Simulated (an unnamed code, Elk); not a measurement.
# Li: computed DOS

```
CELL_PARAMETERS angstrom
0.00000 2.20200 2.20200
2.20200 0.00000 2.20200
2.20200 2.20200 0.00000
ATOMIC_POSITIONS crystal
Li 0.00000 0.00000 0.00000
```

The cell is COD entry 9008473, as deposited and not checked against the literature; nothing was relaxed.

All numbers below come from DFT, PBE, all-electron APW+lo, Dirac cores, scalar-relativistic bands (Elk 11.2.3 with local patches).

Sampling and basis: a Γ-centred 11×11×11 k mesh, Fermi–Dirac smearing of 0.0272 eV, R·Kmax = 8 on the mean sphere radius, lmax = 10, no spin polarisation; the unnamed code's LAPW agrees with Elk's plain run of this crystal in finding no gap (where the two part, Elk's levels and gaps are left out).

States per eV and cell, averaged over 0.4 eV, from -3.6 to 6.6 eV, with energies (bin centres) from the Fermi level; empty bins are left out. The partial columns, the largest 3 alone, are parts inside the muffin-tin spheres by angular momentum, or the part between the spheres (interstitial), summed over atoms of an element.

| E (eV) | total | interstitial | Li p | Li s |
| --- | --- | --- | --- | --- |
| -3.5 | 0.04 | 0.04 | 0.00 | 0.00 |
| -3.1 | 0.13 | 0.12 | 0.00 | 0.01 |
| -2.7 | 0.19 | 0.17 | 0.00 | 0.02 |
| -2.3 | 0.24 | 0.21 | 0.01 | 0.02 |
| -2.0 | 0.28 | 0.24 | 0.01 | 0.02 |
| -1.6 | 0.31 | 0.27 | 0.02 | 0.02 |
| -1.2 | 0.35 | 0.30 | 0.02 | 0.02 |
| -0.8 | 0.39 | 0.34 | 0.03 | 0.02 |
| -0.4 | 0.45 | 0.39 | 0.04 | 0.02 |
| 0.0 | 0.53 | 0.46 | 0.05 | 0.02 |
| 0.4 | 0.51 | 0.44 | 0.06 | 0.01 |
| 0.7 | 0.46 | 0.40 | 0.05 | 0.01 |
| 1.1 | 0.45 | 0.38 | 0.06 | 0.01 |
| 1.5 | 0.41 | 0.35 | 0.06 | 0.00 |
| 1.9 | 0.29 | 0.24 | 0.04 | 0.00 |
| 2.3 | 0.13 | 0.11 | 0.02 | 0.00 |
| 2.7 | 0.09 | 0.08 | 0.01 | 0.00 |
| 3.1 | 0.44 | 0.37 | 0.04 | 0.03 |
| 3.4 | 0.72 | 0.61 | 0.08 | 0.03 |
| 3.8 | 0.57 | 0.48 | 0.07 | 0.02 |
| 4.2 | 0.48 | 0.41 | 0.06 | 0.02 |
| 4.6 | 0.46 | 0.38 | 0.05 | 0.01 |
| 5.0 | 0.42 | 0.35 | 0.05 | 0.01 |
| 5.4 | 0.40 | 0.33 | 0.05 | 0.01 |
| 5.8 | 0.42 | 0.35 | 0.05 | 0.01 |
| 6.1 | 0.52 | 0.43 | 0.06 | 0.02 |
| 6.5 | 0.56 | 0.46 | 0.07 | 0.02 |

(1) Which of the resolved shells contributes most within 0.3 eV of the Fermi level?

Answers

(1) Li p, with 10 % of all states there; Li s follows with 3 %.

Wall time: unnamed code, 2.4 s on one thread of AMD EPYC 7B13 (Zen 3). The unnamed code was a development build.
